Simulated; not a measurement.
NaTl (Fd-3m) under several functionals

Plane-wave DFT with scalar-relativistic PAW potentials. The same structure was relaxed (cell and atoms, symmetry kept) in separate runs at each level. No spin polarisation.

How do the levels PBE, PBEsol, r2SCAN compare?

| level | cutoff (eV) | k mesh | V (Å³/atom) | a (Å) | B0 (GPa) |
| --- | --- | --- | --- | --- | --- |
| PBEsol | 420 | 10×10×10 | 26.114 | 7.476 | 23 |
| r2SCAN | 500 | 10×10×10 | 26.284 | 7.492 | – |
| PBE | 420 | 10×10×10 | 28.293 | 7.678 | 18 |

The usual order of volumes, PBEsol < PBE, holds here (26.114, 28.293 Å³/atom). As a rule PBEsol, built on the gradient expansion of slowly varying densities, lies between LDA and PBE; PBE's stronger gradient term for exchange weakens bonds. r2SCAN lies 7.1 % under PBE in volume. B0 goes from 23.0 to 17.9 GPa as the volume grows by 8.3 %; on one curve with B' = 5.3 the volume alone, B ∝ V^(−B'), would give 15.1 GPa, and the rest of the difference is the functional's own stiffness.

Spin–orbit coupling is left out, which can shift energies with elements as heavy as these.

Run times: 14 of the runs behind this (inputs of 4 atoms) took 7.8 to 69 s of wall time each (median 16 s), on one thread of various Arm Neoverse and Intel Xeon processors. The hosts were shared, so the times are rough. The program was a development build.
